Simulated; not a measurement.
## InAgS₂: how the energy converges with the cutoff

InAgS₂, R-3m, a = 3.760 Å, c = 19.364 Å. The structure is a COD entry; whether it is the stable form wasn't checked. The program: PBE, PAW, cutoff varied, Γ-centred 9×9×9 mesh on 4 atoms, Gaussian smearing 0.02 eV; no spin polarisation. Single points at one geometry, the cutoff alone changed; ΔE is the energy at zero smearing over the run at 600 eV (runs within 0.3 meV/atom of it are left out). The runs up to 350 eV lie under the cutoff recommended for these PAW datasets.

```
cutoff (eV)  ΔE (meV/atom)
        200        4697.33
        250         592.71
        300          51.54
        350           4.10
        420              ?
```

Q: Assume ΔE falls exponentially with the cutoff, fit y = ln ΔE against x, the cutoff in eV, to the other rows, and predict the missing value.

A: y = 8.455, 6.385, 3.942, 1.411. Means x = 275.0, y = 5.0483; Σ(Δx)² = 12500, ΣΔxΔy = -589.4; the slope is their ratio. y = 18.01 − 0.04715 x, a factor of ten per 49 eV. At 420 eV this gives ΔE = 0.17 meV/atom. The run gave 1.45, a ratio of 0.12. Between neighbouring rows the decay runs from a factor of ten per 45 eV to one per 155 eV, so one exponential is only a rough guide. The fast fall gives way to a slow tail, so a fit to low cutoffs promises convergence too early.

Time and hardware: 7 of the runs behind this (PBE single point; inputs of 4 atoms) needed 1.9 to 6.9 s of wall time each (median 2.7 s), on 2 threads (processor not recorded). The program was a development build.
